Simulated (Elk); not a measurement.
An Elk run on YbO with settings drawn from a wide range, so not all are converged; totals and levels move with the basis, and no second program has checked them. Method: DFT, AM05, all-electron APW+lo, Dirac cores, scalar-relativistic bands with second-variational spin-orbit coupling (Elk 11.2.3 with local patches). Elk's input is in atomic units.

Command: `OMP_NUM_THREADS=1 elk`

```
tasks
  0
  110
  115
  33
  43
  53

xctype
  30

rgkmax
  9

gmaxvr
  16

lmaxapw
  8

lmaxo
  5

lmaxi
  4

nrmtscf
  2.5

nempty
  8

epspot
  1e-07

epsengy
  0.0001

maxscl
  60

swidth
  0.001

stype
  3

lradstp
  4

mixtype
  3

hmaxvr
  6

nxlo
  1

tforce
  .false.

lorbcnd
  .true.

autolinengy
  .true.

spinorb
  .true.

sppath
  './'

avec
  0.00000000000 4.48721137471 4.48721137471
  4.48721137471 0.00000000000 4.48721137471
  4.48721137471 4.48721137471 0.00000000000

atoms
  2
  'Yb.in'
  1
  0.000000000000 0.000000000000 0.000000000000   0.000 0.000 0.000
  'O.in'
  1
  0.500000000000 0.500000000000 0.500000000000   0.000 0.000 0.000

ngridk
  12 12 12

plot3d
  0 0 0
  1 0 0
  0 1 0
  0 0 1
  17 17 17
```

Muffin-tin radii in the species files: O 1.37, Yb 2.13 bohr.

Structure from Materials Project entry mp-1216 (possibly hypothetical), not relaxed further.

What does the run give?

It refused before any iteration.
```
Error(init0): requested spin-polarised run with spin-unpolarised
 exchange-correlation functional
```

Cost: the Elk run behind this (2 atoms in its input) lasted 0.01 s of wall time on one thread (processor not recorded).
